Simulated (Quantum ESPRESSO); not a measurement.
Runs of Quantum ESPRESSO 7.5 on MnI2. Symmetry: P-3m1, No. 164, trigonal system. Conventional cell: a = 4.160 Å, b = 4.160 Å, c = 6.820 Å, α = 90.00°, β = 90.00°, γ = 120.00°. I (site symmetry 3m) is surrounded by 3 Mn at 2.95 Å. Mn (site symmetry -3m) has 6 I at 2.95 Å as nearest neighbours. 

```csv
task,level,potentials or basis,cell,k mesh,form of the LDA correlation,mesh quality,gap on the mesh (eV),pressure (GPa),moment (μB),largest force (eV/Å)
band structure,LDA,GBRV 1.5 LDA,as given,7 × 7 × 4,PZ81,not flagged,0.89,(a),5.00,0.66
phonons,LDA,GBRV 1.5 LDA,relaxed,"4 × 4 × 2, shifted",PZ81,coarse,-,0.0,5.00,-
dielectric tensor,LDA,GBRV 1.5 LDA,as given,"4 × 4 × 2, shifted",PZ81,coarse,-,-3.9,5.00,0.66
dielectric tensor,PBEsol,GBRV 1.5 PBEsol,as given,"4 × 4 × 2, shifted",-,coarse,-,(b),5.00,0.53
band structure,PBEsol,GBRV 1.5 PBEsol,as given,7 × 7 × 4,-,not flagged,1.14,-2.5,5.00,0.53
```

Alike in all rows: spin collinear, ferromagnetic start; cutoff (eV) 612; smearing fermi-dirac 0.05 eV.

Fill in the values left out.

(a) -4.0; (b) -2.4.

Caveats: some runs use coarse meshes; the cell's inner coordinates are idealised or old, which leaves forces on the atoms (some runs); spin-orbit coupling is left out, which moves the levels of the heavy elements (some runs); this functional lacks dispersion, which binds the layers, so the pressure and a relaxed spacing across them are unreliable (some runs); the layers were relaxed without a dispersion term, so their spacing and the soft interlayer modes are unreliable (some runs); the cell is more than 3 GPa from zero pressure, which shifts response properties (some runs).

A k mesh can miss the band edges, and the runs leave out spin-orbit coupling on I.

Not every run made on this cell is shown here.

Time and hardware: 5 timed runs behind this took 3.4 to 48 min of wall time each (median 14 min), on 1 to 2 threads or MPI ranks of Arm Neoverse V1 or Intel Xeon at 2.5 GHz (Skylake/Cascade Lake). For example: PBEsol band structure (3 atoms), 3.4 min on 2 MPI ranks; LDA band structure (3 atoms), 3.5 min on 2 MPI ranks; LDA phonon run, 48 min on one thread. This isn't a like-for-like benchmark. The hosts were shared with other jobs, which can slow a run.
